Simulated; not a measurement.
The system is Te.

```
Te
1.0
     4.45400    0.00000    0.00000
    -2.22700    3.85728    0.00000
     0.00000    0.00000    5.92400
Te
3
Direct
  0.73100 0.73100 0.00000
  0.00000 0.26900 0.66667
  0.26900 0.00000 0.33333
```

Base run:

```yaml
Program: an electronic-structure code
Functional: PBEsol
Potentials_or_basis: all-electron LAPW, non-relativistic
Cutoff: 215 eV
Density_cutoff: 859 eV
Basis_error_allowed: 0.002 eV/atom
k_mesh: 7 × 7 × 5
Occupations: fermi-dirac, width 0.05 eV
Spin: no spin polarisation
```

Its results: pressure -0.1 GPa; largest force 0.079 eV/Å.

Q: After a change of settings the same cell gave: pressure -0.9 GPa; largest force 0.100 eV/Å. Which change was it?
A. functional from PBEsol to LDA; potentials or basis from all-electron LAPW, non-relativistic to all-electron LAPW, scalar-relativistic
B. functional from PBEsol to r2SCAN; potentials or basis from all-electron LAPW, non-relativistic to all-electron LAPW, scalar-relativistic
C. functional from PBEsol to PBE; potentials or basis from all-electron LAPW, non-relativistic to all-electron LAPW, scalar-relativistic
D. potentials or basis from all-electron LAPW, non-relativistic to all-electron LAPW, inner shells corrected to Dirac's equation

A: D.

Caveats: relativity is left out, which matters for the heavier elements (some runs).

Not every run made on this cell is shown here.

Time and hardware: 10 timed runs behind this (inputs of 3 atoms) took 11 s to 2.4 min of wall time each (median 26 s), on 2 threads of Arm Neoverse V1 or Arm Neoverse V2. For example: PBEsol band structure (5 runs), 11 to 27 s each; PBEsol single point, 25 s; LDA band structure, 26 s; PBE band structure, 28 s; r2SCAN band structure, 30 s. This isn't a like-for-like benchmark. The hosts were shared, and the program was a development build.
